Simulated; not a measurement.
What does this script print? It uses the DFT code, driven from Python.

Script `cs2ligaf6.py`:
```python
"""D3 and D4 corrections for Cs2LiGaF6 against volume."""

import dft as az
import numpy as np

vectors0 = np.array([
    [6.249, 0.0, 0.0],
    [-3.1245, 5.411793, 0.0],
    [0.0, 0.0, 5.086],
])
sites = [
    ("Cs", (1 / 3, 2 / 3, 0.2699)),
    ("Cs", (2 / 3, 1 / 3, 0.7301)),
    ("Li", (0.0, 0.0, 0.5)),
    ("Ga", (0.0, 0.0, 0.0)),
    ("F", (0.139, 0.278, 0.7618)),
    ("F", (0.722, 0.861, 0.7618)),
    ("F", (0.139, 0.861, 0.7618)),
    ("F", (0.278, 0.139, 0.2382)),
    ("F", (0.861, 0.722, 0.2382)),
    ("F", (0.861, 0.139, 0.2382)),
]


def make_crystal(cell):
    crystal = az.Crystal(lattice=az.Lattice.of(cell))
    for symbol, position in sites:
        crystal = crystal.atom(symbol, position)
    return crystal

atoms = [(site[0], site[1]) for site in sites]
print("dispersion energy and pressure at linear scale factors", (1.0, 1.05))
for functional in (az.Functional.PBESOL, az.Functional.HSE06):
    for method in ("d3bj", "d4"):
        damping = az.dispersion_damping(method=method, xc=functional)
        line = []
        for scale in (1.0, 1.05):
            term = az.pairwise_dispersion(vectors=(vectors0 * scale).tolist(), atoms=atoms, damping=damping, periodic=(True, True, True))
            line.append(f"{term.energy_ev / len(atoms):.4f} eV/atom, {np.trace(term.stress_gpa) / 3:.2f} GPa")
        print(functional.value, method, "|", " | ".join(line))
print("charges of the D4 model in the last cell:", np.round(term.partial_charges_e, 3))
```

```console
$ python cs2ligaf6.py
dispersion energy and pressure at linear scale factors (1.0, 1.05)
pbesol d3bj | -0.1218 eV/atom, -1.16 GPa | -0.1050 eV/atom, -0.85 GPa
pbesol d4 | -0.0568 eV/atom, -0.52 GPa | -0.0492 eV/atom, -0.38 GPa
hse06 d3bj | -0.1702 eV/atom, -1.55 GPa | -0.1478 eV/atom, -1.14 GPa
hse06 d4 | -0.0936 eV/atom, -0.81 GPa | -0.0819 eV/atom, -0.59 GPa
charges of the D4 model in the last cell: [ 0.77   0.77   0.392 -0.029 -0.317 -0.317 -0.317 -0.317 -0.317 -0.317]
```

Cost: the run behind this (10 atoms in its input) took 1.2 s on one thread of Arm Neoverse V2. The host was shared, so the time is rough. The program was a development build.
